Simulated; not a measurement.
# YSi2Rh2: one crystal by all-electron and frozen-core methods, part 2 of 2

Does the method matter for YSi2Rh2? The same cell, functional and mesh are run with LAPW, all electrons, frozen-core PAW and all-electron PAW on datasets made for the crystal.

DFT PBE; a database cell (COD). «Crystal datasets» are all-electron PAW datasets made for this crystal. The steps go on from the part before.

## (3) Frozen-core PAW

The COD entry's cell or inner coordinates are ideal or old and differ from later refinements, so a difference from it is no clean test against experiment.

The input, input.yaml:

```yaml
crystal:
  lattice:
    - [-2.0155, 2.0155, 4.96]
    - [2.0155, -2.0155, 4.96]
    - [2.0155, 2.0155, -4.96]
  atoms:
    - { symbol: "Y", position: [0.0, 0.0, 0.0] }
    - { symbol: Si, position: [0.375, 0.375, 0.0] }
    - { symbol: Si, position: [0.625, 0.625, 0.0] }
    - { symbol: Rh, position: [0.75, 0.25, 0.5] }
    - { symbol: Rh, position: [0.25, 0.75, 0.5] }
kpoints:
  mp_grid: { grid: [8, 8, 11] }
  band_path:
    path:
      - [0.0, 0.0, 0.0]
      - [0.0, 0.0, 0.5]
      - [0.25, 0.25, 0.25]
      - [0.0, 0.5, 0.0]
      - [0.0, 0.0, 0.0]
      - [0.5, 0.5, -0.5]
      - [0.2912802445, 0.7087197555, -0.2912802445]
      - [-0.2912802445, 0.2912802445, 0.2912802445]
      - [0.0, 0.0, 0.0]
    npoints: 8
scf:
  occupations: { method: fermi_dirac, width: 0.05 }
hamiltonian:
  xc: pbe
  pseudopotentials: { kind: paw }
output:
  forces: true
  stress: true
  eigenvalues: true
  efg: { contact_densities: true }
  populations: true
  bader: true
  dos: { projected: true, de: 0.2, e_range: [-14, 8] }
```

The log of the run:

```text
Warning: crystal.symmetry: narrowed to the stabiliser of the k-point mesh — unitary ops 16 → 4; excluded 12 operations that carry a point of the 8×8×11 mesh (shift [0, 0, 0]) off the mesh (the run samples exactly the mesh kpoints.mp_grid names, as under crystal.symmetry.detect: false, and its converged state has the mesh's symmetry, not the crystal's; ε∞, the Born charges and the force constants of a linear response (`dielectric:` by the response, `phonons.method: dfpt`) are averaged over those of the crystal's operations that the state keeps within a tolerance, where `mesh_tensors`, `unaveraged_element` or `gamma_mean_max_change_ev_ang2` stands beside them; a row that `dielectric.field_direction` solves alone is averaged likewise, with nothing beside; a Γ-centred mesh of equal divisions is mapped onto itself by every operation and keeps the whole group, as does a half-shifted one under kpoints.further_shifts: images)
basis.fft_grid_basis auto: the FFT boxes are laid along the combinations [[1, 0, 1], [0, 1, 1], [0, 0, 1]] of the cell's own vectors, 4.031, 4.031 and 5.721 Å long. The dense box has 27×27×40 points. Along the cell's own vectors, as sized, it would have 40×40×40, 2.19 times as many. Of the 16 symmetry operations that the crystal satisfies within crystal.symmetry.tolerance (time reversal apart; of a slab, those that keep its plane) the dense box along the cell's own vectors carries 16, and the one as laid loses 12 of those. basis.fft_grid_basis: typed keeps the cell's own vectors: state it where this run's energies or levels are differenced outside the engine with another run's, or held beside a run that keeps those vectors.
Y, Rh: output.efg is read without spin–orbit coupling, which moves field gradients at and beside such atoms by some per cent and up to a factor of two; PAW files take it under magnetization.noncollinear and magnetization.spin_orbit
Engine: dft
Pseudopotentials: kind: paw
Pseudopotential: Y, paw, valence charge 11, recommended cutoff 420 eV (normal)
Pseudopotential: Si, paw, valence charge 4, recommended cutoff 420 eV (normal)
Pseudopotential: Rh, paw, valence charge 17, recommended cutoff 420 eV (normal)
Functional definition: PBE
  parameter kappa = 0.804
  parameter beta = 0.06672455060314922
  exchange = pbe_x(kappa = kappa, mu = beta*pi^2/3)
  correlation = pbe_c(beta = beta)
Crystal: 5 atoms, lattice volume = 80.595 Å³
Basis set: ecut = 420 eV, 1621 PW (Γ), FFT grids on a1+a3, a2+a3, a3, exchange–correlation on 54×54×80 points (8 copies of the dense FFT grid, shifted against one another)
Bands: 32, of which v1, the nominal top of the filled ones, is band 27 counted from 1 (26 counted from 0)
Symmetry: 4 space group operations
k-points: 201 of 704
Non-local potential: Y, projectors of the file, l = 0: 3, l = 1: 2, l = 2: 2, l = 3: 1
Non-local potential: Si, projectors of the file, l = 0: 2, l = 1: 2, l = 2: 2
Non-local potential: Rh, projectors of the file, l = 0: 3, l = 1: 2, l = 2: 2, l = 3: 1
PAW form: soft (Blöchl's): semilocal exchange-correlation on the pseudo side does not see the compensation charge
PAW one-centre angular grid: Y, 590 points (default); XC on 64 Gauss nodes
PAW one-centre angular grid: Si, 110 points (default); XC on 64 Gauss nodes
PAW one-centre angular grid: Rh, 590 points (default); XC on 64 Gauss nodes
Initial density: superposition of atomic densities (neutral atoms: chi_scale 0, normalization atom), corrected by the library's trained network
Initial wavefunctions: pseudopotential atomic-orbital guess
Functional: x = pbe(κ = 0.804, μ = 0.2195149727645171), c = pbe(β = 0.06672455060314922)
SCF iter   1: F=—  HF=-17931.660179 eV  |F-HF|=—  |Δ(HF+E_count)|=         —  Δρ=3.29e-3  dr2=9.56e-3  ethr=1.77e-3  ⟨swp⟩=5.9  Hψ=26081  notcnv=0
preconditioner: auto → Kerker (q_TF=auto, 2.544 Å⁻¹)  [metal: Δε(μ)=0.001 eV  Ē_g=9.621 eV  σ=0.050 eV  W_gap=0.01  n_scr=32 (ndim 8)  ℏωp=24.5 eV  f_vac=0.000  D(μ)=2.31/eV (n_scr^D=14)]
SCF iter   2: F=—  HF=-17931.660164 eV  |F-HF|=—  |Δ(HF+E_count)|=   1.55e-5  Δρ=1.75e-3  dr2=4.68e-3  ethr=1.80e-5  ⟨swp⟩=2.0  Hψ=8976  notcnv=0
SCF iter   3: F=—  HF=-17931.659115 eV  |F-HF|=—  |Δ(HF+E_count)|=   1.05e-3  Δρ=5.09e-4  dr2=2.96e-4  ethr=8.84e-6  ⟨swp⟩=2.1  Hψ=9002  notcnv=0
SCF iter   4: F=—  HF=-17931.659036 eV  |F-HF|=—  |Δ(HF+E_count)|=   7.86e-5  Δρ=1.71e-4  dr2=4.54e-5  ethr=5.59e-7  ⟨swp⟩=2.0  Hψ=9043  notcnv=0
SCF iter   5: F=—  HF=-17931.659003 eV  |F-HF|=—  |Δ(HF+E_count)|=   3.32e-5  Δρ=6.11e-5  dr2=2.08e-6  ethr=8.57e-8  ⟨swp⟩=2.7  Hψ=9386  notcnv=0
SCF iter   6: F=-17931.659003 eV  HF=-17931.659003 eV  |F-HF|=1.55e-8  |Δ(HF+E_count)|=   2.51e-7  Δρ=1.17e-5  dr2=9.57e-8  ethr=1.89e-10  ⟨swp⟩=4.2  Hψ=29352  notcnv=0
the search or the solves at the SCF's close seem to have found levels that the self-consistency loop had missed (the run counts 1). By its estimate they hold under 1e-12 electrons; where the run keeps them, the occupations were computed again with them
SCF 1 converged in 6 iterations: F = -17931.659003 eV  dr2 = 9.57e-8
NSCF: frozen V_eff on 65 k-points
SCF converged after 6 iterations
Free energy (F): -17931.659003 eV
Harris-Foulkes:  -17931.659003 eV  (|F-HF|=1.55e-8)
Internal energy: -17931.639583 eV  (E = F + TS)
E sigma→0 (E₀):  -17931.649293 eV
Entropy (-TS):   -0.019421 eV (-3.884 meV/atom)
Fermi energy:    15.386226 eV
--- Per-component energies (eV) ---
  E_band       = -400.122884
  E_kinetic    = 1546.065819
  E_local      = -5480.184071  (includes V_loc(G=0)·N_el)
  E_nonlocal   = 807.795893
  E_hartree    = 2093.207236
  E_xc         = -734.423980
  E_vxc        = -859.024950  (∫ρ·V_xc dr)
  E_paw        = -11025.085467  (= ΣΔE_a)
  E_vpaw       = -601.177937  (= ΣTr[D̂ρ^β])
  E_aug_tail   = 0.001844  (compensation charges beyond the density's cutoff)
  E_ewald      = -5139.016858
  E_smearing   = -0.019421  (= −TS)
  E_closure    = -0.000000  (closes the sum)
  Σ components = -17931.659003   (vs F -17931.659003, Δ=0.00e0)
--- Forces (eV/Å), atoms counted from 1 ---
  atom   1  Y      0.00000000     0.00000000     0.00000000
  atom   2  Si     0.00293134     0.00293134     0.78236880
  atom   3  Si    -0.00293134    -0.00293134    -0.78236880
  atom   4  Rh    -0.00273410     0.00273410     0.00000000
  atom   5  Rh     0.00273410    -0.00273410     0.00000000
  max |Σ_I F_I| component: 0.00e0 eV/Å
--- Stress (GPa, compression-positive) ---
        4.805695       0.031208      -0.015439
        0.031208       4.805695      -0.015439
       -0.015438      -0.015438       4.485334
  P = ⅓ Tr σ = 4.6989 GPa (46.989 kbar)
--- PAW observables at the nuclei: V_zz in 10²¹ V/m², potentials from the cell's mean, atoms counted from 1 ---
  atom   1  Y  V_zz =    -3.476294   η = 0.0174   by run symmetry: allowed
            electrostatic potential = -5721.058324 V   contact ρ = 443889.489445 e/Å³
  atom   2  Si V_zz =    +1.053182   η = 0.0036   by run symmetry: allowed
            electrostatic potential = -1367.924837 V   contact ρ = 12810.732533 e/Å³
  atom   3  Si V_zz =    +1.053182   η = 0.0036   by run symmetry: allowed
            electrostatic potential = -1367.924837 V   contact ρ = 12810.732533 e/Å³
  atom   4  Rh V_zz =    -2.056668   η = 0.0916   by run symmetry: allowed
            electrostatic potential = -7022.433853 V   contact ρ = 789882.437996 e/Å³
  atom   5  Rh V_zz =    -2.056668   η = 0.0916   by run symmetry: allowed
            electrostatic potential = -7022.433853 V   contact ρ = 789882.437996 e/Å³
--- Band table (eV; the first three rows and the last of 201) ---
  k-point 0: bands = ["-63.5091", "-63.4722", "-31.5747", "-31.5733", "-31.3709", "-31.3696", "-31.3493", "-31.3015", "-27.0818", "-7.1236", "-7.0808", "-7.0804", "4.4397", "7.3255", "8.9509", "10.4207", "10.4648", "10.4659", "12.1443", "12.7074", "12.7079", "13.1861", "13.5939", "13.9568", "14.4529", "14.4535", "14.9028", "15.2980", "17.7123", "17.7127", "18.1439", "19.3089"]
  k-point 1: bands = ["-63.5076", "-63.4737", "-31.5755", "-31.5571", "-31.3896", "-31.3680", "-31.3473", "-31.3033", "-27.0809", "-7.1219", "-7.0913", "-7.0881", "4.5901", "7.3840", "9.1006", "10.2174", "10.5655", "10.6248", "11.7945", "12.5380", "13.0786", "13.0805", "13.5745", "13.7937", "13.9291", "14.4333", "14.8211", "15.6209", "16.5993", "18.0375", "18.7229", "19.5296"]
  k-point 2: bands = ["-63.5037", "-63.4776", "-31.5815", "-31.5098", "-31.4394", "-31.3636", "-31.3420", "-31.3082", "-27.0785", "-7.1178", "-7.1175", "-7.1086", "4.9933", "7.5359", "9.3960", "9.9856", "10.8482", "10.9243", "11.4216", "11.8067", "12.9248", "13.3828", "13.3833", "13.4168", "13.4432", "14.3788", "14.6569", "15.8097", "15.9168", "18.7947", "18.9856", "19.6308"]
  k-point 200: bands = ["-63.5087", "-63.4726", "-31.5739", "-31.5702", "-31.3756", "-31.3691", "-31.3498", "-31.3018", "-27.0796", "-7.1419", "-7.0810", "-7.0802", "5.5805", "5.9012", "9.1246", "10.3742", "10.4366", "10.5067", "11.3786", "12.0670", "12.3247", "12.4891", "13.9352", "14.6406", "14.6628", "15.4600", "15.7106", "16.8339", "17.7907", "18.7006", "18.8337", "19.1385"]
--- Löwdin populations: 5 sites ---
  site symbol       q [e]
     0      Y     10.5938
     1     Si      4.1382
     2     Si      4.1382
     3     Rh     16.8567
     4     Rh     16.8567
  spilling = 0.007858 (of n_electrons = 53.000000)
--- Bader charges: 5 sites ---
  site symbol  charge [e]  shift [e]
     0      Y      1.6779     0.0000
     1     Si      0.2395     0.0077
     2     Si      0.2395     0.0077
     3     Rh     -1.0785     0.0077
     4     Rh     -1.0785     0.0077
  estimated error of the sums over rays = 7.9e-4 e
```

Wall time 42 s (2 threads, shared host).

This run gives: pressure 4.70 GPa; no gap; largest force 0.782 eV/Å; Vzz Y1 -3.5, Si2 1.1, Rh4 -2.1 (10²¹ V/m²).

```tsv
atom	Bader charge (e)	basin volume (Å³)
Y1	+1.68	14.89
Si2	+0.24	14.06
Rh4	-1.08	18.79
```

## (4) All-electron PAW on datasets made for the crystal

Edit input.yaml of step 3 so:

```diff
@@ -29,3 +29,3 @@
   xc: pbe
-  pseudopotentials: { kind: paw }
+  pseudopotentials: { kind: all_electron, datasets: crystal }
 output:
@@ -35,4 +35 @@
   efg: { contact_densities: true }
-  populations: true
-  bader: true
-  dos: { projected: true, de: 0.2, e_range: [-14, 8] }
```

The log of the run (excerpt; [...] marks lines left out):

```text
Warning: crystal.symmetry: narrowed to the stabiliser of the k-point mesh — unitary ops 16 → 4; excluded 12 operations that carry a point of the 8×8×11 mesh (shift [0, 0, 0]) off the mesh (the run samples exactly the mesh kpoints.mp_grid names, as under crystal.symmetry.detect: false, and [...]
band count auto-derived: 39 (N_el = 53.0; filled up to band 27; 32 by the electrons, moments and atoms)
Y, Rh: output.efg is read without spin–orbit coupling, which moves field gradients at and beside such atoms by some per cent and up to a factor of two; PAW files take it under magnetization.noncollinear and magnetization.spin_orbit
[...]
[... 1 set-up line as earlier in the session ...]
Pseudopotential: Y, paw, valence charge 11, recommended cutoff 260 eV (normal), Koelling and Harmon's equation, gaussian nucleus
Pseudopotential: Si, paw, valence charge 12, recommended cutoff 260 eV (normal), Koelling and Harmon's equation, gaussian nucleus
[...]
  atom   5  Rh     0.00273632    -0.00273632     0.00000000
[...]
--- Stress (GPa, compression-positive) ---
        4.833953       0.031233      -0.015451
        0.031233       4.833953      -0.015451
       -0.015451      -0.015451       4.510001
  P = ⅓ Tr σ = 4.7260 GPa (47.260 kbar)
  It holds what live shells' own plane waves past their cutoff add
--- PAW observables at the nuclei: V_zz in 10²¹ V/m², potentials from the cell's mean, atoms counted from 1 ---
  atom   1  Y  V_zz =    -3.377700   η = 0.0173   by run symmetry: allowed
            electrostatic potential = -5721.023967 V   contact ρ = 443958.462354 e/Å³
  atom   2  Si V_zz =    +1.061503   η = 0.0037   by run symmetry: allowed
            electrostatic potential = -1367.721559 V   contact ρ = 12819.718608 e/Å³
  atom   3  Si V_zz =    +1.061503   η = 0.0037   by run symmetry: allowed
            electrostatic potential = -1367.721559 V   contact ρ = 12819.718608 e/Å³
[...]
            electrostatic potential = -7022.460806 V   contact ρ = 789911.771177 e/Å³
[...]
            electrostatic potential = -7022.460806 V   contact ρ = 789911.771177 e/Å³
--- Band table (eV; the first three rows and the last of 201) ---
[...]
```

It took 76 s on 2 threads, shared host.

This run gives: pressure 4.73 GPa; no gap; largest force 0.790 eV/Å; Vzz Y1 -3.4, Si2 1.1, Rh4 -2.0 (10²¹ V/m²).

```tsv
atom	contact density (e/Å³)
Y1	443958.5
Si2	12819.72
Rh4	789911.8
```

## (5) Comparison

| method | pressure (GPa) | largest force (eV/Å) | Vzz Y1 (10²¹ V/m²) | Vzz Si2 (10²¹ V/m²) | Vzz Rh4 (10²¹ V/m²) | SCF cycles, all passes |
| --- | --- | --- | --- | --- | --- | --- |
| LAPW | 4.72 | 0.789 | – | – | – | 11 |
| PAW | 4.70 | 0.782 | -3.48 | 1.05 | -2.06 | 6 |
| crystal datasets | 4.73 | 0.790 | -3.38 | 1.06 | -1.97 | 10 |

## (6) Outcome

This closing draws on all 2 parts.

| quantity | value |
| --- | --- |
| pressure | LAPW 4.72, PAW 4.70, crystal datasets 4.73 GPa |
| gap (LAPW) | none |
| largest force | LAPW 0.789, PAW 0.782, crystal datasets 0.790 eV/Å |
| Bader charges (PAW) | Y1 +1.68, Si2 +0.24, Rh4 -1.08 e |

At this geometry the cell is under compression of 4.7 GPa, so it would expand if let go. With 107 electrons in the bands of a cell, and no spin, a band must be partly filled: it is a metal at this level. Within 0.3 eV of the Fermi level the largest projected share is Rh 4d (42 %). The projection holds only the free atom's occupied shells (Y 5s, Y 4d, Si 3s, Si 3p, Rh 5s, Rh 4d in this range). The field gradient at Y1, the largest by crystal datasets, is -3.48 by PAW and -3.38 by crystal datasets (10²¹ V/m²), within 5 %. Spin–orbit coupling is left out, which moves gradients at and beside heavy atoms by some per cent and at worst by a factor of two. PAW lies -0.03 GPa from LAPW in pressure. The forces differ by at most 6 meV/Å in a component, on a largest force of 0.789 eV/Å. The price, with the outputs that each input asks for: 2.7 min for LAPW against 42 s for PAW, about 4 to one. The k mesh doesn't keep the crystal's whole symmetry, which leaves small spurious terms.
